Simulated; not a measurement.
# BaBrF (P4/nmm), frozen normal mode

All numbers below come from DFT PBEsol, scalar-relativistic, plane waves, PAW. Cutoff 420 eV, Γ-centred 6×6×4 k-points, Gaussian smearing of 0.05 eV. No spin polarisation. Energies are free energies at this smearing, counted from the undisturbed cell; pressure is positive in compression.

The starting cell (relaxed at this level; it needn't be the usual structure):

```
Ba Br F
1.0
     4.45747    0.00000    0.00000
     0.00000    4.45747    0.00000
     0.00000    0.00000    7.38854
Ba Br F
2 2 2
Cartesian
  2.2287 0.0000 1.4177
  0.0000 2.2287 5.9708
  2.2287 0.0000 4.7892
  0.0000 2.2287 2.5993
  0.0000 0.0000 0.0000
  2.2287 2.2287 0.0000
```

A zone-centre mode of this cell is frozen in: each atom moves by x times its row below, so x is the largest displacement.
```
atom ux uy uz
 Ba1   0.655   0.655  0.000
 Ba2  -0.655  -0.655  0.000
 Br3  -0.707  -0.707  0.000
 Br4   0.707   0.707  0.000
  F5   0.144  -0.144  0.000
  F6  -0.144   0.144  0.000
```

```csv
x (Å),ΔE (meV/cell)
-0.1200,56.9
-0.0600,14.2
0.0000,0.0
0.0150,0.9
0.0300,3.5
0.0450,8.0
0.0750,22.2
0.0900,32.0
0.1050,43.5
```

Problem. Predict the force along the mode (eV/Å) at each point.

Solution.
```tsv
x (Å)	force along the mode (eV/Å)
-0.1200	0.95
-0.0600	0.47
0.0000	0.00
0.0150	-0.12
0.0300	-0.24
0.0450	-0.35
0.0750	-0.59
0.0900	-0.71
0.1050	-0.83
```

Cost: 9 runs of about 1.4 core-minutes in all, on Intel Xeon Platinum 8375C (Ice Lake) (shared hosts).